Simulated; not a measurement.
Wanted: the native input for a run.

```
Task                : phonons
Functional          : PBE
Potentials or basis : built-in PAW
Cutoff              : 420 eV (not typed: the program's choice for these potentials)
k mesh              : 7 × 7 × 4
Occupations         : fermi-dirac, width 0.05 eV
Spin                : collinear spin, ferromagnetic start
Starting moments    : [0.0, 0.0, 1.0, 1.0] μB
```

Crystal: NiSe (Sederholmite).

```
Se Ni
1.0
     3.66130    0.00000    0.00000
    -1.83065    3.17078    0.00000
     0.00000    0.00000    5.35620
Se Ni
2 2
Direct
  0.66667 0.33333 0.75000
  0.33333 0.66667 0.25000
  0.00000 0.00000 0.50000
  0.00000 0.00000 0.00000
```

These files were run (other wordings do the same):

input.yaml

```yaml
crystal:
  lattice:
    - [3.6613, 0.0, 0.0]
    - [-1.83065, 3.1707788109, 0.0]
    - [0.0, 0.0, 5.3562]
  atoms:
    - { symbol: Se, position: [0.6666666667, 0.3333333333, 0.75] }
    - { symbol: Se, position: [0.3333333333, 0.6666666667, 0.25] }
    - { symbol: Ni, position: [0.0, 0.0, 0.5], spin: 1.0 }
    - { symbol: Ni, position: [0.0, 0.0, 0.0], spin: 1.0 }
hamiltonian:
  xc: pbe
  pseudopotentials: { kind: paw }
magnetization:
  spin_polarized: true
kpoints:
  mp_grid: { grid: [7, 7, 4] }
scf:
  occupations: { method: fermi_dirac, width: 0.05 }
phonons:
  method: dfpt
```

Potentials or basis: built-in PAW.

Command:

```sh
$ dft run input.yaml --threads 2 --pin off --max-ram 5120MiB --backend cpu --events-out ev --progress --plain --runs-dir out
```

It gave:

- Band gap on the k mesh: none (metal or under the smearing width)
- Net moment: 0.00 μB per cell
- Absolute moment: 0.00 μB per cell
- Highest phonon frequency at Γ: 192 cm⁻¹

It took 83 s on 2 threads of Arm Neoverse V2, on a shared host, peak memory 1.1 GiB.
